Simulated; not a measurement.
# Zn2SeS: the effect of functional

Crystal: Zn2SeS.

```xyz
4
Lattice="3.9093 0.0000 0.0000 0.0000 3.9093 0.0000 0.0000 0.0000 5.5221" Properties=species:S:1:pos:R:3 pbc="T T T"
Se    0.0000    0.0000    2.7611
Zn    0.0000    1.9546    1.3084
Zn    1.9546    0.0000    4.2137
S     1.9546    1.9546    0.0000
```

The cell comes from a database or a generator and needn't be the stable form of this composition.

Alike in all runs:

| Quantity | Value |
| --- | --- |
| Program | unnamed code |
| Task | band structure |
| Potentials or basis | all-electron LAPW, scalar-relativistic |
| Cutoff | 292 eV (chosen from the basis error) |
| Basis error allowed | 0.002 eV/atom |
| k mesh | 7 × 7 × 5 |
| Occupations | fermi-dirac, width 0.05 eV |
| Spin | no spin polarisation |

| functional | gap on the mesh (eV) | pressure (GPa) |
| --- | --- | --- |
| PBEsol | 1.49 | -1.2 |
| LDA | 1.37 | -3.6 |
| r2SCAN | ? | ? |

Question: What does the run with functional r2SCAN give?

Answer: gap on the mesh 2.18 eV; pressure 0.1 GPa.

Wall time of the runs with 4 atoms in the input: LDA band structure, 44 s; PBEsol band structure, 44 s; r2SCAN band structure, 49 s. They ran on 2 threads of Arm Neoverse V2. This isn't a like-for-like benchmark. The hosts were shared, and the program was a development build.
